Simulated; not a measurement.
Relativity in InHg

```
In Hg
1.0
     1.78600    1.03115    4.38933
    -1.78600    1.03115    4.38933
     0.00000   -2.06230    4.38933
In Hg
1 1
Direct
  0.50000 0.50000 0.50000
  0.00000 0.00000 0.00000
```

Atoms are numbered in the order listed.

The cell is COD entry 2106113, as deposited and not checked against the literature; nothing was relaxed.

One fixed cell is solved with PBE by PAW (frozen-core files) under different relativistic treatments. Pressure is positive in compression.

Sampling and basis: a Γ-centred 11×11×11 k mesh, Fermi–Dirac smearing of 0.05 eV, cutoff 420 eV, no spin polarisation.

Task: Order the settings by the pressure that they give at this fixed cell, lowest first.
A. with spin–orbit coupling
B. scalar-relativistic

Result: A (3.71 GPa), B (4.59 GPa).

| setting | P (GPa) | lowest level at Γ above −25 eV, from the valence-band top or, without a gap, the Fermi level (eV) |
| --- | --- | --- |
| scalar-relativistic | 4.59 | -14.73 |
| with spin–orbit coupling | 3.71 | -15.17 |

Of two timed runs behind this (inputs of 2 atoms), the shorter took 22 s of wall time and the longer 55 s, on one thread of Arm Neoverse V1 (where recorded). Some hosts were shared, so the times are rough. The program was a development build.
